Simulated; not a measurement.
**Run, HfV2**

The input, for the program (plane waves, PAW):

```yaml
crystal:
  lattice:
    - [0.0, 3.707572, 3.707572]
    - [3.707572, 0.0, 3.707572]
    - [3.707572, 3.707572, 0.0]
  atoms:
    - { symbol: V, position: [0.625, 0.625, 0.625] }
    - { symbol: V, position: [0.125, 0.625, 0.625] }
    - { symbol: V, position: [0.625, 0.625, 0.125] }
    - { symbol: V, position: [0.625, 0.125, 0.625] }
    - { symbol: Hf, position: [0.0, 0.0, 0.0] }
    - { symbol: Hf, position: [0.25, 0.25, 0.25] }
  symmetry: { tolerance: 0.0003 }
kpoints:
  mp_grid: { grid: [8, 8, 8], shift: [0, 0, 0] }
  band_path:
    path:
      - [0.0, 0.0, 0.0]
      - [0.5, 0.0, 0.5]
      - [0.625, 0.25, 0.625]
      - [0.375, 0.375, 0.75]
      - [0.0, 0.0, 0.0]
      - [0.5, 0.5, 0.5]
      - [0.5, 0.25, 0.75]
      - [0.5, 0.0, 0.5]
    npoints: 8
magnetization:
  spin_polarized: false
scf:
  occupations: { method: fermi_dirac }
  lower_state_search: "off"
  max_iter: 200
hamiltonian:
  pseudopotentials: { kind: paw }
  xc: pbe
basis:
  ecutwfc: 420
  fft_grid_basis: typed
output:
  forces: true
  stress: true
  eigenvalues: true
  bader: true
  populations: true
  elf: true
  write_potential: true
  volumetric_format: npy
  dos:
    e_range: [-12, 8]
    de: 0.05
    projected: { site_lists: { Hf: [Hf], V: [V] } }
checkpoint:
  read: saved_state
```

The saved state is an earlier solution for the same cell, perhaps on another mesh. 

Output (shortened):

```
Free energy (F): -43092.3337 eV
Harris-Foulkes:  -43092.3337 eV  (|F-HF|=3.04e-8)
Internal energy: -43091.8653 eV  (E = F + TS)
E sigma→0 (E₀):  -43092.0995 eV
Entropy (-TS):   -0.4684 eV (-78.074 meV/atom)
Fermi energy:    17.0340 eV
--- Stress (GPa, compression-positive) ---
       -4.4963       0.0000       0.0000
        0.0000      -4.4963       0.0000
        0.0000       0.0000      -4.4963
  P = ⅓ Tr σ = -4.4963 GPa (-44.963 kbar)
--- Löwdin populations: 6 sites ---
  site symbol       q [e]
     0      V     12.8099
     1      V     12.8099
     2      V     12.8099
     3      V     12.8099
     4     Hf     26.0360
     5     Hf     26.0360
  spilling = 0.0066 (of n_electrons = 104.0000)
```

Origin: a database entry at a rescaled volume. Caveats: no spin polarisation, so a magnetic state may lie lower.

Run time: the run behind this (6 atoms in its input) needed 50 s of wall time on one thread (processor not recorded). The program was a development build.
